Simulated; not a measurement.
## ZrS$_{2}$ (P-3m1), a sublattice moved along a line

Computed with an electronic-structure code, DFT PBE, scalar-relativistic, plane waves, PAW. The runs took a 420 eV cutoff, a Γ-centred 12×12×6 mesh and Gaussian smearing (0.05 eV). No spin polarisation. Energies are free energies at this smearing, counted from the undisturbed cell; pressure is positive in compression.

Zero of the scan (as given, not relaxed at this level; it stands at 3.0 GPa):

```
Zr S
1.0
     3.63000    0.00000    0.00000
    -1.81500    3.14367    0.00000
     0.00000    0.00000    5.85000
Zr S
1 2
Direct
  0.00000 0.00000 0.00000
  0.33333 0.66667 0.24920
  0.66667 0.33333 0.75080
```

The cell holds layers and no dispersion correction was added, so their binding is poorly described.

Every Zr atom is moved by x along the Cartesian unit vector (-0.711, -0.410, 0.571); the cell and all other atoms stay fixed.

| x (Å) | ΔE (meV/cell) |
| --- | --- |
| -0.2000 | 168.1 |
| -0.1000 | 37.6 |
| 0.0000 | 0.0 |
| 0.0500 | 9.1 |
| 0.1250 | 60.1 |
| 0.1500 | 88.8 |
| 0.1750 | 124.6 |

Problem. Predict the gap on the mesh (eV) at each point.

Solution.
```tsv
x (Å)	gap on the mesh (eV)
-0.2000	0.79
-0.1000	0.82
0.0000	0.80
0.0500	0.80
0.1250	0.82
0.1500	0.81
0.1750	0.80
```

Time and hardware: 7 of the runs behind this (PBE single point; inputs of 3 atoms) took 5.5 to 36 s of wall time each (median 28 s), on one thread of Arm Neoverse V1 or Intel Xeon Platinum 8259CL (Skylake/Cascade Lake). The hosts were shared, and the program was a development build.
